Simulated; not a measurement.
A relaxation computed with an electronic-structure code, from input to last step.

```yaml
crystal:
  lattice:
    - [4.9176013145, 0.0, 0.0180697195]
    - [0.0, 3.3788580458, 0.0]
    - [-1.1208404368, 0.0, 8.5982305502]
  atoms:
    - { symbol: Ti, position: [0.2839882104, 0.25, 0.1548301048] }
    - { symbol: Ti, position: [0.7160117896, 0.75, 0.8451698952] }
    - { symbol: S, position: [0.4660221407, 0.25, 0.6750687067] }
    - { symbol: S, position: [0.5339778593, 0.75, 0.3249312933] }
    - { symbol: S, position: [0.7620926476, 0.25, 0.0517760657] }
    - { symbol: S, position: [0.2379073524, 0.75, 0.9482239343] }
    - { symbol: S, position: [0.8815876496, 0.25, 0.6693145981] }
    - { symbol: S, position: [0.1184123504, 0.75, 0.3306854019] }
basis:
  ecutwfc: 420
kpoints:
  mp_grid: { grid: [8, 10, 4] }
hamiltonian:
  xc: pbe
  dispersion: d3bj
scf:
  occupations: { method: gaussian, width: 0.01 }
output:
  forces: true
  stress: true
  eigenvalues: true
relax:
  adjacent_minimum: "off"
  f_tol: 0.005
  max_steps: 80
  cell: { stress_tol: 0.05 }
```

```bash
dft run input.yaml --threads 2 --pin off --max-ram 5120MiB --backend cpu --events-out ev --progress --plain --runs-dir out
```

These are results of an electronic-structure code, DFT PBE+D3(BJ), scalar-relativistic, plane waves, PAW, not measurements.

Of 7 frames 6 are shown, positions in Å and forces in eV/Å; the SCF threshold varies from step to step. Steps run on the plane waves of an earlier cell, with a Pulay correction in the pressure. The basis is chosen afresh for the last frame, the zero of the energies, and at times for earlier ones too; energy and pressure step there, also at an unchanged geometry. The mark taken_back stands on steps that the optimiser undid.

```xyz
8
Lattice="4.9176 0.0000 0.0181 0.0000 3.3789 0.0000 -1.1208 0.0000 8.5982" Properties=species:S:1:pos:R:3:forces:R:3 pbc="T T T" step=1 free_energy_over_end_meV_per_atom=0.10 pressure_GPa=-0.11
Ti    1.2230    0.8447    1.3364    0.0000    0.0000   -0.0007
Ti    2.5738    2.5341    7.2799    0.0000    0.0000    0.0007
S     1.5351    0.8447    5.8128   -0.0348    0.0000   -0.0092
S     2.2617    2.5341    2.8035    0.0348    0.0000    0.0092
S     3.6896    0.8447    0.4590   -0.0019    0.0000    0.0076
S     0.1071    2.5341    8.1573    0.0019    0.0000   -0.0076
S     3.5851    0.8447    5.7709    0.0335    0.0000   -0.0105
S     0.2117    2.5341    2.8454   -0.0335    0.0000    0.0105
8
Lattice="4.9041 0.0000 0.0186 0.0000 3.3639 0.0000 -1.1168 0.0000 8.6034" Properties=species:S:1:pos:R:3:forces:R:3 pbc="T T T" step=2 free_energy_over_end_meV_per_atom=0.18 pressure_GPa=0.01 taken_back
Ti    1.2196    0.8410    1.3455    0.0026    0.0000   -0.0108
Ti    2.5677    2.5229    7.2765   -0.0026    0.0000    0.0108
S     1.5279    0.8410    5.8021   -0.0108    0.0000    0.0480
S     2.2594    2.5229    2.8199    0.0108    0.0000   -0.0480
S     3.6793    0.8410    0.4578   -0.0016    0.0000    0.0150
S     0.1080    2.5229    8.1641    0.0016    0.0000   -0.0150
S     3.5791    0.8410    5.7596    0.0113    0.0000    0.0380
S     0.2082    2.5229    2.8623   -0.0113    0.0000   -0.0380
8
Lattice="4.9068 0.0000 0.0185 0.0000 3.3727 0.0000 -1.1176 0.0000 8.6061" Properties=species:S:1:pos:R:3:forces:R:3 pbc="T T T" step=3 free_energy_over_end_meV_per_atom=0.01 pressure_GPa=0.07
Ti    1.2206    0.8432    1.3379   -0.0016    0.0000    0.0096
Ti    2.5687    2.5295    7.2868    0.0016    0.0000   -0.0096
S     1.5295    0.8432    5.8180   -0.0208    0.0000   -0.0072
S     2.2598    2.5295    2.8067    0.0208    0.0000    0.0072
S     3.6812    0.8432    0.4601    0.0015    0.0000   -0.0018
S     0.1080    2.5295    8.1646   -0.0015    0.0000    0.0018
S     3.5802    0.8432    5.7756    0.0202    0.0000   -0.0076
S     0.2090    2.5295    2.8490   -0.0202    0.0000    0.0076
8
Lattice="4.9083 0.0000 0.0192 0.0000 3.3727 0.0000 -1.1169 0.0000 8.6073" Properties=species:S:1:pos:R:3:forces:R:3 pbc="T T T" step=4 free_energy_over_end_meV_per_atom=0.02 pressure_GPa=-0.04 taken_back
Ti    1.2207    0.8432    1.3383   -0.0009    0.0000    0.0144
Ti    2.5707    2.5295    7.2881    0.0009    0.0000   -0.0144
S     1.5299    0.8432    5.8197    0.0336    0.0000   -0.0057
S     2.2616    2.5295    2.8067   -0.0336    0.0000    0.0057
S     3.6823    0.8432    0.4603    0.0012    0.0000   -0.0003
S     0.1091    2.5295    8.1662   -0.0012    0.0000    0.0003
S     3.5841    0.8432    5.7774   -0.0342    0.0000   -0.0045
S     0.2074    2.5295    2.8491    0.0342    0.0000    0.0045
8
Lattice="4.9063 0.0000 0.0185 0.0000 3.3728 0.0000 -1.1175 0.0000 8.6083" Properties=species:S:1:pos:R:3:forces:R:3 pbc="T T T" step=5 free_energy_over_end_meV_per_atom=0.00 pressure_GPa=0.01
Ti    1.2204    0.8432    1.3390   -0.0008    0.0000    0.0060
Ti    2.5684    2.5296    7.2878    0.0008    0.0000   -0.0060
S     1.5287    0.8432    5.8189   -0.0039    0.0000   -0.0020
S     2.2601    2.5296    2.8080    0.0039    0.0000    0.0020
S     3.6809    0.8432    0.4596    0.0007    0.0000   -0.0021
S     0.1079    2.5296    8.1672   -0.0007    0.0000    0.0021
S     3.5805    0.8432    5.7764    0.0033    0.0000   -0.0026
S     0.2083    2.5296    2.8504   -0.0033    0.0000    0.0026
8
Lattice="4.9039 0.0000 0.0180 0.0000 3.3730 0.0000 -1.1179 0.0000 8.6099" Properties=species:S:1:pos:R:3:forces:R:3 pbc="T T T" step=7 free_energy_over_end_meV_per_atom=0.00 pressure_GPa=0.01
Ti    1.2198    0.8433    1.3402    0.0008    0.0000   -0.0011
Ti    2.5662    2.5298    7.2877   -0.0008    0.0000    0.0011
S     1.5258    0.8433    5.8193   -0.0008    0.0000   -0.0003
S     2.2602    2.5298    2.8085    0.0008    0.0000    0.0003
S     3.6792    0.8433    0.4583    0.0001    0.0000    0.0020
S     0.1068    2.5298    8.1696   -0.0001    0.0000   -0.0020
S     3.5778    0.8433    5.7760    0.0011    0.0000   -0.0014
S     0.2082    2.5298    2.8518   -0.0011    0.0000    0.0014
```

Time: 2.4 min on 2 threads of Arm Neoverse V1, with other jobs on the host, peak memory 0.71 GiB.